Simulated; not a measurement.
LiMnO2: does the functional change the magnetic order?

```
Li Mn O
1.0
     2.80800    0.00000    0.00000
     0.00000    4.57400    0.00000
     0.00000    0.00000    5.75200
Li Mn O
2 2 4
Direct
  0.00000 0.00000 0.11610
  0.50000 0.50000 0.88390
  0.00000 0.00000 0.63477
  0.50000 0.50000 0.36523
  0.00000 0.50000 0.14230
  0.50000 0.00000 0.85770
  0.00000 0.50000 0.59930
  0.50000 0.00000 0.40070
```

The same starts (parallel, antiparallel patterns that fit this cell, and no moments) were run with plane-wave PAW DFT (atoms fixed, collinear spin, no spin-orbit coupling; 8×5×4 Γ-centred mesh, fermi-dirac occupations of width 0.050 eV) at these levels: PBE, 420 eV; PBE with U_eff = 4.0 eV on Mn d (all-electron-ortho-atomic projectors), 420 eV.

How do order, exchange and moments depend on the level?

The runs give, at zero smearing:

```
  level               lowest state  mean moment on Mn (μB)  parallel less best compensated antiparallel (meV per Mn)  gain over no moments (meV per Mn)
    PBE  antiparallel, compensated                    3.07                                                       +52                               1443
PBE + U  antiparallel, compensated                    3.29                                                       +13                               2996
```

Site moments are taken in small spheres that don't touch (radius about 0.4 of the atom's shortest bond), so those of the magnetic atoms read low. Both levels favour antiparallel moments: the difference runs from +13 to +52 meV per Mn. The U weakens the coupling, as expected where exchange goes by hopping and scales with the inverse of the on-site repulsion. The moment grows from 3.07 μB under PBE to 3.29 μB under PBE + U.

The cell is that of a Crystallography Open Database entry, unchanged.

Caveats: only orders that fit this cell were tried, so the true order may need a larger cell or canted moments; atoms and cell are held at the entry's values; differences under about 5 meV per magnetic atom weren't tested against a denser mesh or another U, and are taken as unresolved; the U is a value in common use, not computed for this crystal; the state without moments isn't the paramagnet, so the last column is no ordering energy, and a U inflates it; the entry's cell stands up to +8 GPa off zero pressure at these levels; the nearest magnetic pairs stand parallel in every state found, so their coupling isn't measured.
